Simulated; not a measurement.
# Cu$_{3}$Pd: checking dH/dP = V

Method: DFT PBEsol, scalar-relativistic, plane waves, PAW. (420 eV cutoff, 12×12×12 k-mesh, Gaussian smearing of 0.10 eV, no spin polarisation)

The relaxed crystal:

```
CELL_PARAMETERS angstrom
3.65395 0.00000 0.00000
0.00000 3.65395 0.00000
0.00000 0.00000 3.65395
ATOMIC_POSITIONS crystal
Cu 0.00000 0.50000 0.50000
Cu 0.50000 0.00000 0.50000
Cu 0.50000 0.50000 0.00000
Pd 0.00000 0.00000 0.00000
```

Cell and atoms were relaxed at each target pressure within the start's symmetry (Pm-3m), at zero temperature; other phases can be more stable under pressure. H = E + PV with P the target; E is the free energy at the smearing used, whose derivative the pressure is, per atom and counted from zero pressure.

```
P (GPa) V (Å³/atom) E − E0 (meV) H − H0 (meV)
      0       12.196           0.0           0.0
      1       12.129           0.2          75.9
      4       11.935           3.2         301.2
     12       11.507          24.3         886.2
     25       10.959          86.7        1796.6
     50       10.200         260.4        3443.6
     90        9.388         607.9        5881.8
```

**Question.** Thermodynamics gives dH/dP = V along a relaxed path. Integrate V over P by the trapezoid rule and compare with the computed enthalpies.

**Answer.** With 1 eV/Å³ = 160.22 GPa, each step adds the mean volume times ΔP / 160.22:
```csv
P (GPa),∫V dP (meV),H − H0 (meV),difference (meV)
1,75.9,75.9,0.0
4,301.2,301.2,0.0
12,886.5,886.2,0.3
25,1797.9,1796.6,1.3
50,3448.7,3443.6,5.1
90,5893.9,5881.8,12.2
```

V(P) curves upward, so the trapezoid rule runs high; integrating a smooth curve through the same points (P as a polynomial of degree 4 in ln V) puts that excess at about 12.3 meV at 90 GPa, against the 12.2 meV found.

**Question.** At 90 GPa, how much of the enthalpy change is stored energy and how much is the PV term?

**Answer.** E rises by 608 meV/atom and PV is 90 × 9.388 / 160.22 = 5274 meV/atom, so PV makes 90 % of ΔH. So between rival structures at high pressure a small difference in volume can outweigh the difference in energy: 1 % of this volume is worth 52.7 meV/atom at this pressure.

**Question.** What bulk modulus do the lowest pressures give?

**Answer.** From the pressures that the runs reached, -1.00 GPa (12.266 Å³) and 1.00 GPa (12.129 Å³), B = −ΔP/Δln V = 2.00 / 0.0112 = 178 GPa, a mean over that range.

Run times: 8 of the runs behind this (inputs of 4 atoms) needed 22 to 43 s of wall time each (median 37 s), on one thread of Arm Neoverse V1 or Arm Neoverse V2. For example: PBEsol cell relaxation, 41 s. Launch command of the longest: `dft run input.yaml --threads 1 --pin off --max-ram 2560MiB --backend cpu --events-out ev --progress --plain --runs-dir out`. The hosts were shared, so the times are rough. The program was a development build.
